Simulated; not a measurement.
Take a crystal in which Mg has been replaced by Cd on all its sites, with the cell rescaled by a rough guess (in some cases also distorted within its space group) and nothing relaxed:

```
Cd Zn
1.0
     3.13364    0.00000    0.00000
     0.00000    4.72639    0.00000
     0.00000    0.00000    5.15466
Cd Zn
3 1
Direct
  0.00000 0.00000 0.66535
  0.00000 0.50000 0.29822
  0.50000 0.50000 0.86600
  0.50000 0.00000 0.17043
```

Method: DFT PBE, scalar-relativistic, plane waves, PAW.

Settings: cutoff 420 eV, Γ-centred mesh 14×10×8 on the computed 4-atom cell, Gaussian smearing of 0.10 eV; no spin polarisation.

(1) What pressure does the cell carry?

(2) Is it a metal on this mesh?

(3) What is its energy against the elements in their standard states?

Answers

(1) The pressure is 7.0 GPa (positive in compression), so the cell would expand.

(2) Yes, a band crosses the Fermi level.

(3) +0.138 eV/atom at this unrelaxed geometry, with the elements in the same functional.

Run times: 3 timed runs behind this (inputs of 2 to 4 atoms) needed 10 s to 2.4 min of wall time each, on one thread (processor not recorded). Among them: PBE single point, 2.4 min. The program was a development build.
